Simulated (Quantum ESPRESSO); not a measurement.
A run of Quantum ESPRESSO 7.5 is set up as follows.

pw.in

```
&CONTROL
  calculation = 'scf'
  prefix = 'pwscf'
  outdir = './tmp'
  pseudo_dir = './pseudo'
  tprnfor = .true.
  tstress = .true.
  disk_io = 'low'
/
&SYSTEM
  ibrav = 0
  celldm(1) = 8
  nat = 4
  ntyp = 2
  ecutwfc = 70
  nbnd = 26
  occupations = 'smearing'
  smearing = 'fd'
  degauss = 0.00367493
/
&ELECTRONS
  conv_thr = 8d-10
  electron_maxstep = 120
  mixing_beta = 0.5
/
ATOMIC_SPECIES
In   114.8180 In.upf
P     30.9738 P.upf
CELL_PARAMETERS alat
  0.9845734489840   0.0000000000000   0.0000000000000
 -0.4922867244802   0.8526656187018   0.0000000000000
  0.0000000000000   0.0000000000000   1.6157134909325
ATOMIC_POSITIONS crystal
In     0.3333333333    0.6666666667    0.0001962500
In     0.6666666667    0.3333333333    0.5001962500
P      0.3333333333    0.6666666667    0.3748047500
P      0.6666666667    0.3333333333    0.8748047500
K_POINTS automatic
6 6 4 0 0 1
```

gamma.in

```
&CONTROL
  calculation = 'bands'
  prefix = 'pwscf'
  outdir = './tmp'
  pseudo_dir = './pseudo'
  disk_io = 'low'
  verbosity = 'high'
/
&SYSTEM
  ibrav = 0
  celldm(1) = 8
  nat = 4
  ntyp = 2
  ecutwfc = 70
  nbnd = 26
  occupations = 'smearing'
  smearing = 'fd'
  degauss = 0.00367493
/
&ELECTRONS
  conv_thr = 1d-08
  electron_maxstep = 120
  mixing_beta = 0.5
  diago_full_acc = .true.
  startingwfc = 'random'
/
ATOMIC_SPECIES
In   114.8180 In.upf
P     30.9738 P.upf
CELL_PARAMETERS alat
  0.9845734489840   0.0000000000000   0.0000000000000
 -0.4922867244802   0.8526656187018   0.0000000000000
  0.0000000000000   0.0000000000000   1.6157134909325
ATOMIC_POSITIONS crystal
In     0.3333333333    0.6666666667    0.0001962500
In     0.6666666667    0.3333333333    0.5001962500
P      0.3333333333    0.6666666667    0.3748047500
P      0.6666666667    0.3333333333    0.8748047500
K_POINTS crystal
1
0.0 0.0 0.0 1
```

The input scf2.in:

```
&CONTROL
  calculation = 'scf'
  prefix = 'pwscf'
  outdir = './tmp'
  pseudo_dir = './pseudo'
  tprnfor = .true.
  tstress = .true.
  disk_io = 'low'
/
&SYSTEM
  ibrav = 0
  celldm(1) = 8
  nat = 4
  ntyp = 2
  ecutwfc = 70
  nbnd = 26
  occupations = 'fixed'
/
&ELECTRONS
  conv_thr = 1d-13
  electron_maxstep = 120
  mixing_beta = 0.5
  startingpot = 'file'
/
ATOMIC_SPECIES
In   114.8180 In.upf
P     30.9738 P.upf
CELL_PARAMETERS alat
  0.9845734489840   0.0000000000000   0.0000000000000
 -0.4922867244802   0.8526656187018   0.0000000000000
  0.0000000000000   0.0000000000000   1.6157134909325
ATOMIC_POSITIONS crystal
In     0.3333333333    0.6666666667    0.0001962500
In     0.6666666667    0.3333333333    0.5001962500
P      0.3333333333    0.6666666667    0.3748047500
P      0.6666666667    0.3333333333    0.8748047500
K_POINTS automatic
6 6 4 0 0 1
```

The input ph.in:

```
dielectric of InP
&INPUTPH
  prefix = 'pwscf'
  outdir = './tmp'
  tr2_ph = 1d-18
  fildyn = 'dyn'
  niter_ph = 90
  alpha_mix(1) = 0.7
  epsil = .true.
  trans = .false.
  zeu = .true.
/
0.0000000000 0.0000000000 0.0000000000
```

Potentials or basis: PseudoDojo 0.4.1 SR PBEsol standard.

Run with:

```bash
$ OMP_NUM_THREADS=1 pw.x -in pw.in > pw.out
$ OMP_NUM_THREADS=1 pw.x -in gamma.in > gamma.out
$ OMP_NUM_THREADS=1 pw.x -in scf2.in > scf2.out
$ OMP_NUM_THREADS=1 ph.x -in ph.in > ph.out
```

**Question.** Predict the electronic dielectric tensor (diagonal).

**Answer.** 13.45, 13.45, 10.41.

**Question.** Predict the Born charges (mean of the diagonal).

**Answer.** In +2.47; P -2.63 e.

**Question.** Predict the largest force.

**Answer.** 0.004 eV/Å.

**Question.** What does it give for the pressure?

**Answer.** -0.8 GPa.

Born effective charge tensors (e):
atom 1, In
```
2.42 0.00 0.00
0.00 2.42 0.00
0.00 0.00 2.58
```
atom 2, In
```
2.42 0.00 0.00
0.00 2.42 0.00
0.00 0.00 2.58
```
atom 3, P
```
-2.68  0.00  0.00
 0.00 -2.68  0.00
 0.00  0.00 -2.55
```
atom 4, P
```
-2.68  0.00  0.00
 0.00 -2.68  0.00
 0.00  0.00 -2.55
```

Caveat: the mesh is thin for the dielectric tensor, Born charges and intensities, which usually come out too large; the Born charges break their sum rule by 0.33 e, a sign of too thin a mesh.

Cost: the Quantum ESPRESSO run behind this (4 atoms in its input) took 12 min of wall time on one thread of Arm Neoverse V1. The host was shared, so the time is rough.
